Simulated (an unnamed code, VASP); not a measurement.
**Cross-check of LiCl (Fm-3m) between VASP and the unnamed code**

Wanted: the spread between two codes on one cell, functional and k mesh. The cell is taken from a series of runs on this material, whose earlier steps may have relaxed, scaled, displaced or heated it; both programs get it as it stands.

Main program and level: unnamed code; plane waves, with VASP 6.6.1 beside it; PBE.

## (1) Set-up

Symmetry: Fm-3m, No. 225, cubic system. Conventional cell: a = 5.084 Å, b = 5.084 Å, c = 5.084 Å, α = 90.00°, β = 90.00°, γ = 90.00°. Nearest to Li lie 6 Cl at 2.54 Å. Nearest to Cl lie 6 Li at 2.54 Å. Farther neighbours and most contacts between anions are not listed.

As a file:

```xyz
2
Lattice="0.0000 2.5421 2.5421 2.5421 0.0000 2.5421 2.5421 2.5421 0.0000" Properties=species:S:1:pos:R:3 pbc="T T T"
Li    0.0000    0.0000    0.0000
Cl    2.5421    2.5421    2.5421
```

## (2) VASP: relaxation of cell and atoms, PBE

The relaxed volume is the usual yardstick between codes: in a stiff, nearly cubic crystal its relative difference is about their pressure difference at one cell divided by the bulk modulus.

Lines of VASP's logs that name or quote its potential files are left out.

INCAR

```
PREC = Accurate
ENCUT = 600
EDIFF = 1E-6
ISMEAR = 0
SIGMA = 0.01
LREAL = F
LASPH = T
NELM = 80
ALGO = Normal
ISIF = 3
LWAVE = F
LCHARG = F
GGA = PE
IBRION = 2
NSW = 80
EDIFFG = -0.005
```

POSCAR

```
LiCl
1.0
    0.0000000000      2.5421223000      2.5421223000
    2.5421223000      0.0000000000      2.5421223000
    2.5421223000      2.5421223000      0.0000000000
Li Cl
1 1
Direct
    0.0000000000      0.0000000000      0.0000000000
    0.5000000000      0.5000000000      0.5000000000
```

KPOINTS

```
regular mesh
0
Gamma
  9 9 9
```

Potentials, in the order of the species: Li_sv and Cl (PBE family, release 64).

The run is started by

```
$ mpirun -np 1 vasp_std > vasp.out
```

Numbers of over 12 decimals in the logs are rounded to 6 here.

The log of the run:

```text
[banner, memory and clock lines left out]
POSCAR found type information on POSCAR LiCl
 POSCAR found :  2 types and       2 ions
 LDA part: xc-table for (Slater+PW92), standard interpolation
 POSCAR, INCAR and KPOINTS ok, starting setup
 FFT: planning ... GRIDC
 FFT: planning ... GRID_SOFT
 FFT: planning ... GRID
 WAVECAR not read
 entering main loop
N       E                     dE             d eps       ncg     rms          rms(c)
DAV:   1     0.464090313334E+02    0.46409E+02   -0.47127E+03   630   0.115E+03
DAV:   2    -0.534402798266E+01   -0.51753E+02   -0.50643E+02   849   0.173E+02
DAV:   3    -0.738845949143E+01   -0.20444E+01   -0.20424E+01   773   0.406E+01
DAV:   4    -0.744260623399E+01   -0.54147E-01   -0.54092E-01  1004   0.631E+00
DAV:   5    -0.744328618310E+01   -0.67995E-03   -0.67993E-03   815   0.580E-01    0.242E+00
DAV:   6    -0.737576296421E+01    0.67523E-01   -0.16710E-01   710   0.237E+00    0.174E+00
DAV:   7    -0.737675802665E+01   -0.99506E-03   -0.56370E-02   913   0.157E+00    0.926E-01
DAV:   8    -0.738076350858E+01   -0.40055E-02   -0.87641E-03   716   0.809E-01    0.141E-01
DAV:   9    -0.738074952655E+01    0.13982E-04   -0.30133E-04   841   0.155E-01    0.406E-02
DAV:  10    -0.738081797275E+01   -0.68446E-04   -0.10193E-04   712   0.932E-02    0.191E-02
DAV:  11    -0.738082015506E+01   -0.21823E-05   -0.46171E-06   966   0.206E-02    0.552E-03
DAV:  12    -0.738082074177E+01   -0.58671E-06   -0.36209E-07   636   0.554E-03
   1 F= -.73808207E+01 E0= -.73808207E+01  d E =-.738082E+01
       N       E                     dE             d eps       ncg     rms          rms(c)
DAV:   1    -0.740052627451E+01   -0.19706E-01   -0.32464E-01   630   0.429E+00    0.835E-01
DAV:   2    -0.738622118928E+01    0.14305E-01   -0.38561E-02   810   0.139E+00    0.298E-01
DAV:   3    -0.738434281554E+01    0.18784E-02   -0.73192E-03   658   0.549E-01    0.181E-01
DAV:   4    -0.738423379962E+01    0.10902E-03   -0.19030E-04  1111   0.120E-01    0.332E-02
DAV:   5    -0.738422485893E+01    0.89407E-05   -0.23879E-05   820   0.388E-02    0.105E-02
DAV:   6    -0.738422545943E+01   -0.60051E-06   -0.82066E-07   530   0.102E-02
   2 F= -.73842255E+01 E0= -.73842255E+01  d E =-.340472E-02
       N       E                     dE             d eps       ncg     rms          rms(c)
DAV:   1    -0.740064955140E+01   -0.16425E-01   -0.30538E-01   630   0.414E+00    0.809E-01
DAV:   2    -0.738712107662E+01    0.13528E-01   -0.36674E-02   810   0.135E+00    0.288E-01
DAV:   3    -0.738537586805E+01    0.17452E-02   -0.68593E-03   650   0.529E-01    0.175E-01
DAV:   4    -0.738527149824E+01    0.10437E-03   -0.17985E-04  1101   0.116E-01    0.315E-02
DAV:   5    -0.738526291713E+01    0.85811E-05   -0.22811E-05   817   0.377E-02    0.101E-02
DAV:   6    -0.738526350027E+01   -0.58314E-06   -0.76449E-07   511   0.972E-03
   3 F= -.73852635E+01 E0= -.73852635E+01  d E =-.444276E-02
[... lines that VASP prints between these steps are left out, but for these:]
 reached required accuracy - stopping structural energy minimisation
```

From OUTCAR (step 2):

```text
 ion  position               nearest neighbor table
   1  0.000  0.000  0.000-   2 2.54   2 2.54   2 2.54   2 2.54   2 2.54   2 2.54
   2  0.500  0.500  0.500-   1 2.54   1 2.54   1 2.54   1 2.54   1 2.54   1 2.54

----------------------------------------------------------------------------------------

  volume of cell :      32.8564

  direct lattice vectors                    reciprocal lattice vectors
     0.000000000  2.542122300  2.542122300    -0.196686052  0.196686052  0.196686052
     2.542122300  0.000000000  2.542122300     0.196686052 -0.196686052  0.196686052
     2.542122300  2.542122300  0.000000000     0.196686052  0.196686052 -0.196686052

 Following reciprocal coordinates:
            Coordinates               Weight
  0.000000  0.000000  0.000000      1.000000
  0.111111  0.000000  0.000000      8.000000
  0.222222  0.000000  0.000000      8.000000
  0.333333  0.000000  0.000000      8.000000
  0.444444  0.000000  0.000000      8.000000
  0.111111  0.111111  0.000000      6.000000
  0.222222  0.111111  0.000000     24.000000
  0.333333  0.111111  0.000000     24.000000
  0.444444  0.111111  0.000000     24.000000
 -0.444444  0.111111  0.000000     24.000000
 -0.333333  0.111111  0.000000     24.000000
 -0.222222  0.111111  0.000000     24.000000
 -0.111111  0.111111  0.000000     12.000000
  0.222222  0.222222  0.000000      6.000000
  0.333333  0.222222  0.000000     24.000000
  0.444444  0.222222  0.000000     24.000000
 -0.444444  0.222222  0.000000     24.000000
 -0.333333  0.222222  0.000000     24.000000
 -0.222222  0.222222  0.000000     12.000000
  0.333333  0.333333  0.000000      6.000000
  0.444444  0.333333  0.000000     24.000000
 -0.444444  0.333333  0.000000     24.000000
 -0.333333  0.333333  0.000000     12.000000
  0.444444  0.444444  0.000000      6.000000
 [... further k-points ...]
   k-points           NKPTS =     35   k-points in BZ     NKDIM =     35   number of bands    NBANDS=      9
   number of dos      NEDOS =    301   number of ions     NIONS =      2
[...]
1     -43.0268      2.00000
      2     -12.3166      2.00000
      3      -2.1962      2.00000
      4       0.2639      2.00000
      5       0.2639      2.00000
      6       7.2970      0.00000
      7      10.0647      0.00000
      8      10.0648      0.00000
      9      13.2090      0.00000

 k-point     6 :       0.1111    0.1111    0.0000
  band No.  band energies     occupation
      1     -43.0289      2.00000
      2     -12.7754      2.00000
      3       0.1330      2.00000
      4       0.3653      2.00000
      5       0.3653      2.00000
      6       7.3582      0.00000
      7      11.6235      0.00000
      8      12.2706      0.00000
      9      12.4857      0.00000

 k-point     7 :       0.2222    0.1111    0.0000
  band No.  band energies     occupation
      1     -43.0283      2.00000
      2     -12.6502      2.00000
      3      -0.5634      2.00000
      4       0.2296      2.00000
      5       0.3010      2.00000
      6       7.9866      0.00000
      7      10.9445      0.00000
      8      11.1349      0.00000
      9      12.1997      0.00000

 k-point     8 :       0.3333    0.1111    0.0000
  band No.  band energies     occupation
      1     -43.0275      2.00000
      2     -12.4683      2.00000
      3      -1.4134      2.00000
      4       0.1340      2.00000
      5       0.1722      2.00000
      6       8.1281      0.00000
      7      10.3049      0.00000
      8      11.3026      0.00000
      9      11.3379      0.00000

 [... further k-points ...]

------------------------ aborting loop because EDIFF is reached ----------------------------------------

  FORCE on cell =-STRESS in cart. coord.  units (eV):
  Direction    XX          YY          ZZ          XY          YZ          ZX
  --------------------------------------------------------------------------------------
  augment    -0.67039    -0.67039    -0.67039     0.00006     0.00006     0.00006
  -------------------------------------------------------------------------------------
  Total       -0.0042311     -0.0042311     -0.0042311     -0.0000000     -0.0000000      0.0000000
  in kB       -0.1990125     -0.1990125     -0.1990125     -0.0000000     -0.0000000      0.0000000
  external PRESSURE =      -0.1990125 kB  Pullay stress =       0.0000000 kB

 VOLUME and BASIS-vectors are now :
 -----------------------------------------------------------------------------
  energy-cutoff  :      600.00
  volume of cell :       34.06
      direct lattice vectors                 reciprocal lattice vectors
    -0.000000000  2.572878662  2.572878662    -0.194334854  0.194334854  0.194334854
     2.572878662  0.000000000  2.572878662     0.194334854 -0.194334854  0.194334854
     2.572878662  2.572878662 -0.000000000     0.194334854  0.194334854 -0.194334854

 POSITION                                       TOTAL-FORCE (eV/Angst)
 -----------------------------------------------------------------------------------
      0.00000      0.00000      0.00000         0.000000     -0.000000     -0.000000
      2.57288      2.57288      2.57288        -0.000000      0.000000      0.000000
 -----------------------------------------------------------------------------------
    total drift:                               -0.000000     -0.000000      0.000000

  FREE ENERGIE OF THE ION-ELECTRON SYSTEM (eV)
  ---------------------------------------------------
  free  energy   TOTEN  =        -7.3852635003 eV

  energy  without entropy=       -7.3852635003  energy(sigma->0) =       -7.38526350

 reached required accuracy - stopping structural energy minimisation

[... 16 further parts left out ...]
```

## (3) the unnamed code: relaxation of cell and atoms, PBE

The unnamed code runs on its default PAW (the set named soft_2) files.

The same cell, functional and mesh now go to the unnamed code.

input.yaml

```yaml
crystal:
  lattice:
    - [0.0, 2.5421223, 2.5421223]
    - [2.5421223, 0.0, 2.5421223]
    - [2.5421223, 2.5421223, 0.0]
  atoms:
    - { symbol: Li, position: [0.0, 0.0, 0.0] }
    - { symbol: Cl, position: [0.5, 0.5, 0.5] }
basis:
  ecutwfc: 420
  xc_grid: 2
hamiltonian:
  xc: pbe
kpoints:
  mp_grid: { grid: [9, 9, 9] }
scf:
  occupations: { method: fixed }
  max_iter: 100
relax:
  f_tol: 0.005
  max_steps: 60
  cell: {}
output:
  forces: true
  stress: true
checkpoint:
  write: "../cell.run"
  compress: false
  write_wavefunctions: false
  write_every: 100000
```

The run is started by

```
$ dft run input.yaml --threads 4 --pin off --max-ram 7536MiB --backend cpu --events-out ev --progress --plain --runs-dir out
```

The log of the run:

```text
Engine: dft, aarch64-unknown-linux-gnu
Pseudopotentials: kind: paw
Pseudopotential: Li, paw, valence charge 3, recommended cutoff 420 eV (normal), Li.paw
Pseudopotential: Cl, paw, valence charge 7, recommended cutoff 420 eV (normal), Cl.paw
Functional definition: PBE
  parameter kappa = 0.804
  parameter beta = 0.066725
  exchange = pbe_x(kappa = kappa, mu = beta*pi^2/3)
  correlation = pbe_c(beta = beta)
Crystal: 2 atoms, lattice volume = 32.856 Å³
Basis set: ecut = 420 eV, 645 PW (Γ), exchange–correlation on 50×50×50 points (8 copies of the dense FFT grid, shifted against one another)
Bands: 9, of which v1, the nominal top of the filled ones, is band 5 counted from 1 (4 counted from 0)
Symmetry: 48 space group operations
Space group: Fm-3m (ITA 225), of the structure as read, at distance tolerance 3.2e-5 Å
k-points: 35 of 729
Non-local potential: Li, projectors of the file, l = 0: 3, l = 1: 2, l = 2: 1
Non-local potential: Cl, projectors of the file, l = 0: 2, l = 1: 2, l = 2: 2
PAW form: soft (Blöchl's): semilocal exchange-correlation on the pseudo side does not see the compensation charge
PAW one-centre angular grid: Li, 110 points (default); XC on 64 Gauss nodes
PAW one-centre angular grid: Cl, 110 points (default); XC on 64 Gauss nodes
Initial density: superposition of atomic densities (neutral atoms: chi_scale 0, normalization atom), corrected by the library's trained network
Initial wavefunctions: pseudopotential atomic-orbital guess
Functional: x = pbe(κ = 0.804, μ = 0.219515), c = pbe(β = 0.066725)
SCF iter   1: F=—  HF=-1287.828799 eV  |F-HF|=—  |Δ(HF+E_count)|=         —  Δρ=2.52e-4  dr2=1.94e-5  ethr=1.77e-3  ⟨swp⟩=5.3  Hψ=1959  notcnv=0  defer=56
preconditioner: auto → none  [insulator: Δε(μ)=6.489 eV  Ē_g=14.256 eV  n_scr=8 (ndim 8)  ℏωp=18.3 eV  f_vac=0.000  ε∞_Penn≈2.7]
SCF iter   2: F=—  HF=-1287.828661 eV  |F-HF|=—  |Δ(HF+E_count)|=   1.38e-4  Δρ=1.93e-4  dr2=1.75e-5  ethr=1.94e-7  ⟨swp⟩=2.5  Hψ=861  notcnv=0  defer=62
SCF iter   3: F=—  HF=-1287.828648 eV  |F-HF|=—  |Δ(HF+E_count)|=   1.31e-5  Δρ=8.77e-5  dr2=2.67e-6  ethr=1.75e-7  ⟨swp⟩=2.2  Hψ=441  notcnv=0  defer=65
SCF iter   4: F=—  HF=-1287.828645 eV  |F-HF|=—  |Δ(HF+E_count)|=   3.02e-6  Δρ=3.86e-5  dr2=6.57e-7  ethr=2.67e-8  ⟨swp⟩=2.0  Hψ=455  notcnv=0  defer=68
iter 5 did not close the SCF: its close was put off for the readings that it lacked (scf_convergence_deferred on its scf_iter line)
SCF iter   5: F=-1287.828645 eV  HF=-1287.828645 eV  |F-HF|=4.69e-8  |Δ(HF+E_count)|=   2.21e-7  Δρ=1.18e-5  dr2=6.34e-8  ethr=6.57e-9  ⟨swp⟩=2.0  Hψ=431  notcnv=0  defer=67
SCF iter   6: F=-1287.828645 eV  HF=-1287.828645 eV  |F-HF|=1.72e-9  |Δ(HF+E_count)|=   2.20e-8  Δρ=2.24e-6  dr2=2.44e-9  ethr=6.34e-10  ⟨swp⟩=2.3  Hψ=1067  notcnv=0
SCF 1 converged in 6 iterations: F = -1287.828645 eV  dr2 = 2.44e-9
  greatest PAW one-centre occupation: 1.000 electrons in one spin orbital (limit 2), on the Li atom at site 0 (counted from 0), in its partial waves of l = 0
relax step   1: F+E_penalty+E_count = -1287.82864489 eV  Δ(F+E_penalty+E_count) = +0.000e0 eV  max|allowed force component| = 1.969e-29 eV/Å  Δτ_max = 0.0000 Å  P = +1.341 GPa  Ω = 32.856 Å³  (6 SCF iters, dr2 threshold 1.00e-7 eV, accepted)
[...]
relax step   2: F+E_penalty+E_count = -1287.83324990 eV  Δ(F+E_penalty+E_count) = -4.605e-3 eV  max|allowed force component| = 1.463e-30 eV/Å  Δτ_max = 0.0000 Å  P = +0.445 GPa  Ω = 33.694 Å³  energy of the carried Pulay correction = -1.433e-5 eV  (4 SCF iters, dr2 threshold 2.00e-7 eV, accepted)
[...]
relax step   3: F+E_penalty+E_count = -1287.83387088 eV  Δ(F+E_penalty+E_count) = -6.210e-4 eV  max|allowed force component| = 7.046e-31 eV/Å  Δτ_max = 0.0000 Å  P = +0.026 GPa  Ω = 34.126 Å³  energy of the carried Pulay correction = -2.158e-5 eV  (4 SCF iters, dr2 threshold 2.00e-7 eV, accepted)
[...]
relax step   4: F+E_penalty+E_count = -1287.83389728 eV  Δ(F+E_penalty+E_count) = -2.641e-5 eV  max|allowed force component| = 1.208e-30 eV/Å  Δτ_max = 0.0000 Å  P = +0.027 GPa  Ω = 34.126 Å³  stress off target by 2.74e-2 GPa  SCF on the basis re-selected at this cell (its energy is not comparable with the rows above)  (5 SCF iters)
basis re-selected at this cell: Δ(F+E_penalty+E_count) = -2.641e-5 eV, ΔP = +0.001 GPa vs the last step (what re-selecting the basis moved, of the pressure what is left beyond the Pulay correction that the steps carried, after the strain that the cell walked since its last selection, with what the two solves' SCF thresholds leave and, on support functions, any second-order correction that the steps lacked; it is no m [...]
SCF converged after 5 iterations
Free energy (F): -1287.833897 eV
Harris-Foulkes:  -1287.833897 eV  (|F-HF|=4.09e-12)
Internal energy: -1287.833897 eV  (E = F + TS)
E sigma→0 (E₀):  -1287.833897 eV
Fermi energy:    1.607847 eV
--- Per-component energies (eV) ---
  E_band       = -104.067427
  E_kinetic    = 183.622387
  E_local      = -327.304650  (includes V_loc(G=0)·N_el)
  E_nonlocal   = -4.752218
  E_hartree    = 95.484730
  E_xc         = -118.621081
  E_vxc        = -136.860643  (∫ρ·V_xc dr)
  E_paw        = -680.421334  (= ΣΔE_a)
  E_vpaw       = -9.741870  (= ΣTr[D̂ρ^β])
  E_aug_tail   = 0.000097  (compensation charges beyond the density's cutoff)
  E_ewald      = -435.841830
  E_smearing   = -0.000000  (= −TS)
  E_closure    = 0.000000  (closes the sum)
  Σ components = -1287.833897   (vs F -1287.833897, Δ=0.00e0)
--- Forces (eV/Å), atoms counted from 1 ---
  atom   1  Li    -0.00000000     0.00000000    -0.00000000
  atom   2  Cl     0.00000000    -0.00000000     0.00000000
  max |Σ_I F_I| component: 2.32e-30 eV/Å
--- Stress (GPa, compression-positive) ---
        0.027436      -0.000000      -0.000000
       -0.000000       0.027436      -0.000000
       -0.000000      -0.000000       0.027436
  P = ⅓ Tr σ = 0.0274 GPa (0.274 kbar)
--- Relaxed structure (3 steps of the walk, 3 accepted, 1 SCFs on fresh bases) ---
  F+E_penalty+E_count = -1287.83389728 eV   max|allowed force component| = 1.208e-30 eV/Å   (the final SCF, on the basis selected at the relaxed cell)
  cell:  # Å, volume = 34.1264 Å³
    - [0, 2.574464, 2.574464]
    - [2.574464, 0, 2.574464]
    - [2.574464, 2.574464, 0]
  atoms:
    - { symbol: Li, position: [0, 0, 0] }
    - { symbol: Cl, position: [0.5, 0.5, 0.5] }
```

Elapsed: 0.91 s, on 4 threads of Arm Neoverse V1, shared host; peak memory 0.21 GiB.

Reading the cycles: dr2 is the Hartree energy of the density residual (eV), the measure of convergence; HF is the Harris–Foulkes estimate of the energy, which meets the free energy F at convergence.

## (4) Comparison

Known differences besides the potentials themselves: fixed occupations in the unnamed code, narrow Gaussian smearing in VASP; the cutoff is 420 eV in the unnamed code and 600 eV in VASP; the unnamed code adds a Pulay correction to the stress that steers its cell, VASP none. Total energies have different zeros and are not compared.

Both answers:

```
                                         quantity  unnamed  VASP  difference
                                      volume (Å³)   34.13  34.06     +0.19 %
edge a after relaxation, in the typed setting (Å)   3.641  3.639     +0.06 %
```

## (5) Outcome

| Property | Result |
| --- | --- |
| difference in volume (relaxation of cell and atoms, PBE) | 0.19 % |

What this shows: The difference in volume is 0.19 % (relaxation of cell and atoms, PBE), within the 1.2 % picked in this series as the mark of a large difference, as far as the stopping tolerances let one tell. How closely two codes agree says nothing of how well the functional describes the real material.

[Lines on the potential files, build, host, timing and source positions are cut from VASP's logs without a mark.]

[Logs are printed without paths, hosts, clocks, repeated set-up lines and the standing remarks that a program may print on its own settings, such as how far it seeks lower states.]

[Hosts, paths, dates, database ids (printed as entryN), source tags and the programs' standing remarks are cut or masked in the printed files.]

[VASP runs that did not converge can be left out without a line of their own.]
